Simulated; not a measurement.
Input of a run:

File input.yaml:

```yaml
crystal:
  lattice:
    - [2.9083, 0.0, 0.0]
    - [0.0, 2.9083, 0.0]
    - [0.0, 0.0, 2.9083]
  atoms:
    - { symbol: Zn, position: [0.5, 0.5, 0.5] }
    - { symbol: Ni, position: [0.0, 0.0, 0.0], spin: 1.0 }
kpoints:
  mp_grid: { grid: [9, 9, 9] }
scf:
  occupations: { method: fermi_dirac, width: 0.05 }
hamiltonian:
  xc: pbe
  pseudopotentials: { kind: all_electron, lapw: { basis_error: 0.001 } }
magnetization:
  spin_polarized: true
output:
  forces: true
  stress: true
  eigenvalues: true
  populations: true
```

Potentials or basis: all-electron LAPW, scalar-relativistic.

Run with:

```sh
$ dft run input.yaml --threads 2 --pin off --max-ram 5120MiB --backend cpu --events-out ev --progress --plain --runs-dir out
```

Predict the band gap on the k mesh.

none (metal or under the smearing width).

Predict the absolute moment.

0.09 μB per cell.

Caveat: the starting moments weren't kept.

Timing: a run of the PBE single point behind this (2 atoms in its input) took 5.9 s of wall time on 2 threads of AMD EPYC 9R45 (Zen 5), with a peak memory of 0.47 GiB. The host was shared, and the program was a development build.
